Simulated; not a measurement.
Crystal: CuCl.

```xyz
4
Lattice="3.9100 0.0000 0.0000 -1.9550 3.3862 0.0000 0.0000 0.0000 6.4200" Properties=species:S:1:pos:R:3 pbc="T T T"
Cu    1.9550    1.1287    3.2100
Cu    0.0000    2.2574    0.0000
Cl    1.9550    1.1287    5.6817
Cl    0.0000    2.2574    2.4717
```

```yaml
Program: an electronic-structure code
Task: relaxation of cell and atoms
Functional: PBE0
Potentials_or_basis: built-in PAW
Cutoff: "420 eV (not typed: the program's choice for these potentials)"
k_mesh: 4 × 4 × 2
Occupations: fermi-dirac, width 0.05 eV
Spin: no spin polarisation
```

At the start: volume 21.25 Å³/atom.

Question: Where does the relaxation end?

Answer: It ends after 6 steps and the volume is 20.18 Å³/atom (-5.0 %); space group P6_3mc (No. 186, to 0.05 Å).

The path:
```tsv
step	energy change (eV)	largest force (eV/Å)	volume (Å³)
1	0.0000	0.0705	85.00
2	-0.0208	0.0780	83.27
3	-0.0368	0.0433	80.24
4	-0.0398	0.0086	80.73
5	-0.0401	0.0010	80.72
6	-0.0356	0.0011	80.72
```

Final structure:
```
Cu Cl
1.0
     3.84400    0.00000    0.00000
    -1.92200    3.32900    0.00000
     0.00000    0.00000    6.30770
Cu Cl
2 2
Cartesian
  1.9220 1.1097 3.1933
  0.0000 2.2193 0.0395
  1.9220 1.1097 5.5428
  0.0000 2.2193 2.3890
```

Caveat: the k mesh is coarse (spacing up to 0.49 Å⁻¹), so the values aren't converged, least of all with exact exchange; the plane-wave basis is chosen anew once the cell has moved, so the energies of steps on either side of that aren't comparable; the PAW data sets come from PBE, with cores solved anew for the run's functional, which leaves a small shift of forces and pressure.

Cost: the PBE0 cell relaxation behind this (4 atoms in its input) took 2.8 min of wall time on 2 threads of Intel Xeon at 2.7 GHz, with a peak memory of 0.87 GiB. The command was `dft run input.yaml --threads 2 --pin off --max-ram 5632MiB --backend cpu --events-out ev --progress --plain --runs-dir out`. The host was shared with other jobs. The program was a development build.
